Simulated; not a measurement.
A run of the program is set up as follows.

File input.yaml:

```yaml
crystal:
  lattice:
    - [2.83, 0.0, 0.0]
    - [0.0, 2.83, 0.0]
    - [0.0, 0.0, 3.66]
  atoms:
    - { symbol: Pt, position: [0.5, 0.5, 0.5] }
    - { symbol: Mn, position: [0.0, 0.0, 0.0], spin: 4.0 }
hamiltonian:
  xc: r2scanh
  pseudopotentials: { kind: paw }
magnetization:
  spin_polarized: true
kpoints:
  mp_grid: { grid: [5, 5, 4] }
scf:
  occupations: { method: fermi_dirac, width: 0.05 }
output:
  forces: true
  stress: true
  eigenvalues: true
```

Potentials or basis: built-in PAW.

Launch:

```console
$ dft run input.yaml --threads 2 --pin off --max-ram 5632MiB --backend cpu --events-out ev --progress --plain --runs-dir out
```

Problem. What does it give for the band gap on the k mesh?

Solution. None (metal or under the smearing width).

Problem. Predict the net moment.

Solution. 4.50 μB per cell.

Stress tensor (GPa, compression positive):
```
11.90  0.00  0.00
 0.00 11.90  0.00
 0.00  0.00 -7.36
```

Caveat: the k mesh is coarse (spacing up to 0.44 Å⁻¹), so the values aren't converged, least of all with exact exchange; the magnetic or orbital state may not be the lowest; the PAW data sets come from PBE, with cores solved anew for the run's functional, which leaves a small shift of forces and pressure; the thresholds are loose for stress. Spin-orbit coupling is left out, which matters for the levels of Pt.

Run time: a run of the r2SCANh single point behind this (2 atoms in its input) took 54 s on 2 threads of Intel Xeon 6975P-C (Granite Rapids), with a peak memory of 1 GiB. The host was shared, so the time is rough. The program was a development build.
